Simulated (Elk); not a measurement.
Write the native input for Elk 11.2.3 (patched build) that does the following.

```yaml
Task: band structure
Functional: PBEsol
Potentials_or_basis: APW+lo
rgkmax: 8
k_mesh: 11 × 11 × 11
Occupations: fermi-dirac, width 0.05 eV
Spin: no spin polarisation
Band_path: G-X-Y-S-G-Z-S1-N-P-Y1-Z
Local_orbitals_added_to_the_species_files: "[\"P d\"]"
tasks: "[0, 21]"
Muffin-tin_radii: P 2.06, Nb 2.44 bohr
gmaxvr: 14
lmaxapw: 10
lmaxo: 10
nrmtscf: 1.5
nempty: 8
epspot: 1e-06
epsengy: 1e-05
maxscl: 120
tforce: yes
```

NbP:

```
Nb P
1.0
    -1.67492    1.67492    5.74011
     1.67492   -1.67492    5.74011
     1.67492    1.67492   -5.74011
Nb P
2 2
Direct
  0.24988 0.74988 0.50000
  0.49988 0.49988 0.00000
  0.83275 0.33275 0.50000
  0.08275 0.08275 0.00000
```

The cell is a database's computed one.

One way to write it, as run:

elk.in

```
tasks
  0
  21

xctype
  22

rgkmax
  8.0

gmaxvr
  14.0

lmaxapw
  10

lmaxo
  10

nrmtscf
  1.5

nempty
  8

epspot
  1e-06

epsengy
  1e-05

maxscl
  120

stype
  3

swidth
  0.001837466

tforce
  .true.

plot1d
  11 80
  0.0 0.0 0.0
  -0.5 0.5 0.0
  -0.5 0.5 -0.0425715708
  -0.2712857854 0.2712857854 -0.2712857854
  0.0 0.0 0.0
  0.5 0.5 -0.5
  0.2712857854 0.7287142146 -0.7287142146
  0.0 0.5 -0.5
  -0.25 0.75 -0.25
  0.0425715708 0.9574284292 -0.5
  0.5 0.5 -0.5

sppath
  './'

avec
  -3.16514623058 3.16514623058 10.84723237818
  3.16514623058 -3.16514623058 10.84723237818
  3.16514623058 3.16514623058 -10.84723237818

atoms
  2
  'Nb.in'
  2
  0.2498808000 0.7498808000 0.5000000000   0.000 0.000 0.000
  0.4998808000 0.4998808000 0.0000000000   0.000 0.000 0.000
  'P.in'
  2
  0.8327477700 0.3327477700 0.5000000000   0.000 0.000 0.000
  0.0827477700 0.0827477700 0.0000000000   0.000 0.000 0.000

ngridk
  11 11 11
```

Nb.in

```
 'Nb'                                       : spsymb
 'niobium'                                  : spname
  -41.0000                                  : spzn
   169357.9704                              : spmass
  0.312348E-06    2.4400    48.5558    600    : rminsp, rmt, rmaxsp, nrmt
  15                                        : nstsp
   1   0   1   2.00000  T                   : nsp, lsp, ksp, occsp, spcore
   2   0   1   2.00000  T
   2   1   1   2.00000  T
   2   1   2   4.00000  T
   3   0   1   2.00000  T
   3   1   1   2.00000  T
   3   1   2   4.00000  T
   3   2   2   4.00000  T
   3   2   3   6.00000  T
   4   0   1   2.00000  F
   4   1   1   2.00000  F
   4   1   2   4.00000  F
   4   2   2   3.00000  F
   4   2   3   1.00000  F
   5   0   1   1.00000  F
   1                                        : apword
    0.1500   0  F                           : apwe0, apwdm, apwve
   0                                        : nlx
   6                                        : nlorb
   0   2                                    : lorbl, lorbord
    0.1500   0  F                           : lorbe0, lorbdm, lorbve
    0.1500   1  F
   1   2                                    : lorbl, lorbord
    0.1500   0  F                           : lorbe0, lorbdm, lorbve
    0.1500   1  F
   2   2                                    : lorbl, lorbord
    0.1500   0  F                           : lorbe0, lorbdm, lorbve
    0.1500   1  F
   0   2                                    : lorbl, lorbord
    0.1500   0  F                           : lorbe0, lorbdm, lorbve
   -2.1446   0  T
   1   2                                    : lorbl, lorbord
    0.1500   0  F                           : lorbe0, lorbdm, lorbve
   -1.2440   0  T
   2   2                                    : lorbl, lorbord
    0.1500   0  F                           : lorbe0, lorbdm, lorbve
   -0.1141   0  T
```

P.in

```
 'P'                                        : spsymb
 'phosphorus'                               : spname
  -15.0000                                  : spzn
   56461.71230                              : spmass
  0.516398E-06    2.0600    39.7177    400    : rminsp, rmt, rmaxsp, nrmt
   7                                        : nstsp
   1   0   1   2.00000  T                   : nsp, lsp, ksp, occsp, spcore
   2   0   1   2.00000  T
   2   1   1   2.00000  T
   2   1   2   4.00000  T
   3   0   1   2.00000  F
   3   1   1   1.00000  F
   3   1   2   2.00000  F
   1                                        : apword
    0.1500   0  F                           : apwe0, apwdm, apwve
   0                                        : nlx
  4    : nlorb
   0   2                                    : lorbl, lorbord
    0.1500   0  F                           : lorbe0, lorbdm, lorbve
    0.1500   1  F
   1   2                                    : lorbl, lorbord
    0.1500   0  F                           : lorbe0, lorbdm, lorbve
    0.1500   1  F
   0   2                                    : lorbl, lorbord
    0.1500   0  F                           : lorbe0, lorbdm, lorbve
   -0.5151   0  T
   2   2
    0.3000   0  F
    0.3000   1  F
```

Potentials or basis: APW+lo.

Run with:

```console
$ OMP_NUM_THREADS=8 elk
```

Results of the run:

```
Largest force                        : 0.019 eV/Å
Band gap along the path              : none (metal or under the smearing width)
Density of states at the Fermi level : 0.66 states/eV per cell
```

Caveat: forces at this basis size can be off by some per cent; some core charge leaks from the spheres.

Wall time 4.7 min on 8 threads of Intel(R) Xeon(R) Processor @ 2.50GHz (Skylake/Cascade Lake) (shared host), peak memory 0.58 GiB.
